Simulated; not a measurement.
# How much do the gradients of Ti depend on the method?

Cell: an entry of the Crystallography Open Database (COD), whose atoms a relaxation with PBE at fixed cell left in place.

```cif
data_structure
_symmetry_space_group_name_H-M 'P 1'
_symmetry_Int_Tables_number 1
_cell_length_a 2.9500
_cell_length_b 2.9500
_cell_length_c 4.6860
_cell_angle_alpha 90.000
_cell_angle_beta 90.000
_cell_angle_gamma 120.000
_cell_volume 35.32
loop_
_atom_site_label
_atom_site_type_symbol
_atom_site_fract_x
_atom_site_fract_y
_atom_site_fract_z
_atom_site_occupancy
Ti1 Ti 0.33333 0.66667 0.25000 1
Ti2 Ti 0.66667 0.33333 0.75000 1
```

Atoms are numbered from 1 in the order listed; like atoms form one site, named after its first atom.

First run. The numbers come from a DFT calculation (PBE, plane waves and PAW, scalar-relativistic, 420 eV cutoff, Γ-centred 18×18×10 k-points, Fermi–Dirac smearing 0.05 eV).

```
site  atom  V_zz (10²¹ V/m²)     η
  Ti     1              1.86  0.00
```

Second run. The same atoms and settings, except that the functional is r2SCAN and the cutoff is 500 eV.

**Question.** What does the second run give?

**Answer.** 

```csv
site,atom,V_zz,η,change of V_zz
Ti,1,1.79,0.00,-0.07
```

The largest change of V_zz is on Ti, from 1.86 to 1.79.

With no gap above 0.1 eV, as in a metal, the gradients can converge slowly in k.

Cost: of two timed runs behind this (inputs of 2 atoms), the shorter needed 3 s of wall time and the longer 5.9 s, on one thread of AMD EPYC 9R45 (Zen 5). Launch command: `dft run input.yaml --threads 1 --pin off --max-ram 3072MiB --backend cpu --events-out ev --progress --plain --runs-dir out`. The hosts were shared, and the program was a development build.
